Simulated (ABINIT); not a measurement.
# NbRh in ABINIT: convergence with k mesh

NbRh:

```
Rh Nb
1.0
     2.84200    0.00000    0.00000
     0.00000    2.84200    0.00000
     0.00000    0.00000    3.80900
Rh Nb
1 1
Direct
  0.49796 0.49400 0.50008
  0.99886 0.01433 0.98273
```

The cell isn't the ideal one: atoms moved at random, drawn with an rms of 0.05 Å.

- Program: ABINIT 10.8.3 (patched build)
- Task: single point
- Functional: PBEsol
- Potentials or basis: JTH PAW PBE v2.0
- Cutoff: 435 eV
- k mesh: 2 × 2 × 1
- Occupations: methfessel-paxton, width 0.1 eV
- Spin: no spin polarisation

These are the settings of the first run; the series varies k mesh, with any setting tied to it.

Hardware: 1 thread of Arm Neoverse V2, on a shared host.

```tsv
k mesh	energy less the tightest run (meV/atom)	pressure (GPa)	largest force (eV/Å)	SCF cycles	CPU time (s)	peak memory (GiB)
2 × 2 × 1	-893.31	-17.07	0.828	17	10	0.09
2 × 2 × 2	-79.03	-6.91	0.518	15	9.8	0.09
4 × 4 × 3	-18.05	-0.37	0.617	14	15	0.1
5 × 5 × 4	-1.64	0.57	0.695	14	23	0.1
6 × 6 × 4	20.66	0.35	0.666	14	30	0.11
7 × 7 × 5	20.67	-0.22	0.664	14	45	0.13
8 × 8 × 6	-1.67	-0.62	0.609	13	62	0.16
10 × 10 × 8	-3.06	-0.49	0.624	13	120	0.23
12 × 12 × 9	0.00	-0.29	0.645	13	190	0.33
```

Not settled before the last step: the energy (to 1 meV/atom), the pressure (to 0.1 GPa), the largest force (to 0.005 eV/Å). Meshes of other sizes hit other points, so gaps and Fermi surfaces needn't settle smoothly. The tightest run that finished is the yardstick and may itself not be fully converged.

Caveat, for the tightest run too: the PAW data sets were made with another functional, which shifts forces and pressure a little.
